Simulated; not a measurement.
**LiZn: pressure against volume**

LiZn, Fd-3m, a = 6.095 Å. The structure is a COD entry; whether it is the stable form wasn't checked. The program: r2SCAN, PAW, 500 eV, Γ-centred 12×12×12 mesh on 4 atoms, Gaussian smearing 0.10 eV; no spin polarisation. Symmetry fixes shape and atoms, so the cell is only scaled; pressure is positive in compression.

| V (Å³/atom) | P (GPa) |
| --- | --- |
| 12.453 | 7.94 |
| 12.877 | 5.44 |
| 13.302 | 3.32 |
| 13.726 | 1.52 |
| 14.151 | -0.01 |
| 14.575 | -1.31 |
| 15.000 | ? |
| 15.566 | -3.64 |

Take V0 = 14.151 Å³/atom, count pressures from its P0 = -0.01 GPa, fit the third-order Birch–Murnaghan form to the other rows, and predict the missing pressure.

With the Eulerian strain f = ½[(V0/V)^(2/3) − 1] and y = (P − P0)/[3f(1 + 2f)^(5/2)], the form is the line y = B0 + 1.5 B0 (B0′ − 4) f. Rows (f, y): 0.04448, 48.1; 0.03246, 47.8; 0.02105, 47.6; 0.01027, 47.2; -0.00974, 46.7; -0.03078, 46.1. Means f = 0.01129, y = 47.250; Σ(Δf)² = 0.003858, ΣΔfΔy = 0.1033; the slope is their ratio. y = 46.95 + 26.77 f GPa, so B0 = 47.0 GPa and B0′ = 4 + 2 × (26.77)/(3 × 46.95) = 4.38. At V = 15.000, f = -0.01905, y = 46.44 and P = -2.42 GPa. The run gave -2.42 GPa, the same to the digits shown.

Wall time of the runs with 4 atoms in the input, where recorded: r2SCAN single point (7 runs), 12 to 19 s each on one thread of Arm Neoverse V1; r2SCAN cell relaxation, 63 s on one thread of Arm Neoverse V2. This isn't a like-for-like benchmark. The hosts were shared, so the times are rough. The program was a development build.
